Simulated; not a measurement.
A 4-atom cell of SrAlSiH (P3m1) from a materials database, relaxed with r2SCAN, was run under altered settings. All numbers are computed, without spin polarisation but where a row says otherwise.

```yaml
crystal:
  lattice:
    - [4.21869, 0.00000, 0.00000]
    - [-2.10934, 3.65349, 0.00000]
    - [0.00000, 0.00000, 4.96683]
  atoms:
    - { symbol: Sr, position: [0.00000, 0.00000, 0.00041] }
    - { symbol: Al, position: [0.66667, 0.33333, 0.45946] }
    - { symbol: Si, position: [0.33333, 0.66667, 0.55311] }
    - { symbol: H, position: [0.66667, 0.33333, 0.11002] }
```

The base run's other keys:
```yaml
kpoints:
  mp_grid: { grid: [6, 6, 4] }
hamiltonian:
  xc: pbesol
scf:
  occupations: { method: fixed }
  n_extra_bands: 5
```

It takes 7 iterations with 1475 plane waves at 420 eV and 24 k points, and leaves a mean stress of -1.40 GPa. The gap over this mesh is 0.591 eV. It ran on 4 threads of Intel(R) Xeon(R) Processor @ 2.50GHz (Skylake/Cascade Lake), with other jobs on the host.

Outcomes, with energy and stress as changes against the base:

| setting | outcome | ΔF (meV/atom) | Δ mean stress (GPa) | gap on the mesh (eV) | iterations | wall time |
| --- | --- | --- | --- | --- | --- | --- |
| basis.xc_grid: 3 | converged | 0.0 | 0.00 | 0.591 | 7 | 2.7 s |
| scf.n_extra_bands: 24 | converged | 0.0 | 0.00 | 0.591 | 6 | 3.4 s |
| basis.ecutwfc: 200 | converged, warned | +243 | +1.20 | 0.598 | 6 | 1.4 s |
| scf.eigensolver.kind: dense | cut off | – | – | – | 3 | 64 s |
| scf.occupations: cold 0.2 | converged, warned | +0.1 | 0.00 | 0.592 | 6 | 2 s |
| scf.occupations: methfessel_paxton 0.2 | converged | 0.0 | 0.00 | 0.590 | 6 | 2.1 s |
| scf.mixing.ndim: 1 | converged | 0.0 | 0.00 | 0.591 | 18 | 3.3 s |
| basis.ecutwfc: 350 | converged, warned | +4.7 | +0.03 | 0.590 | 7 | 2 s |
| hamiltonian.dispersion: d3bj | converged | -239 | -2.06 | 0.591 | 7 | 2.1 s |
| basis.ecutwfc: 750 | converged | -0.7 | 0.00 | 0.591 | 7 | 4.5 s |
| scf.occupations: cold 0.05 | converged | 0.0 | 0.00 | 0.591 | 6 | 2.4 s |
| scf.convergence.dr2_threshold: 1.0 | converged, warned | 0.0 | 0.0 | 0.591 | 6 | 2 s |
| scf.max_iter: 2 | not converged | – | – | – | 2 | 1.5 s |

A dash marks a value that wasn't obtained or can't be compared. «Cut off» means the job's short time limit, which needn't be the setting's fault. Stress is positive in compression. The base took 3 s.

- basis.ecutwfc: 200. 491 plane waves in place of 1475. The free energy moves by +243 meV an atom, the mean stress by +1.20 GPa and the gap on the mesh by +0.008 eV (to 0.598). The basis is too small: these are errors of the cutoff. Warned: cutoff below recommended.
- scf.eigensolver.kind: dense. It was cut off at its time limit, after 3 iterations (the base needs 7). Error: SIGTERM received: cancelled by the caller after 3 completed SCF iterations
- scf.occupations: cold 0.2. Energy, stress and gap stay within 1 meV an atom, 0.1 GPa and 0.005 eV of the base. The term −TS is +0.2 meV an atom, of a sign that arises since this scheme's broadening is partly negative. Warned: smearing energy in gap.
- basis.ecutwfc: 350. 1143 plane waves in place of 1475. The free energy moves by +4.7 meV an atom, the mean stress by +0.03 GPa and the gap on the mesh by -0.001 eV (to 0.590). The basis is too small: these are errors of the cutoff. Warned: cutoff below recommended.
- hamiltonian.dispersion: d3bj. The free energy moves by -239 meV an atom, the mean stress by -2.06 GPa and the gap on the mesh by 0.000 eV (to 0.591). A pairwise correction adds to energy, forces and stress and leaves the bands alone.
- scf.convergence.dr2_threshold: 1.0. It converges in 6 iterations against the base's 7. Even so loose a threshold leaves the results unchanged here, which can't be counted on. Warned: force scf threshold loose, stress scf threshold loose.
- scf.max_iter: 2. The calculation stopped without meeting its thresholds. It stopped after 2 iterations; the base needs 7. Nothing that it printed is a property of the solid. Error: did not converge after 2 iterations: dr2 = 6.07e-3 (threshold 1.00e-7), under the density mixer `msr1`, which `scf.mixing.algorithm: auto` chose by the deck's other keys (type `scf.mixing.algorithm: msr1` to keep it) […]

Within 1 meV an atom, 0.1 GPa and 0.005 eV of the base stay: basis.xc_grid: 3; scf.n_extra_bands: 24; scf.occupations: cold 0.2; scf.occupations: methfessel_paxton 0.2; scf.mixing.ndim: 1; basis.ecutwfc: 750; scf.occupations: cold 0.05; scf.convergence.dr2_threshold: 1.0.
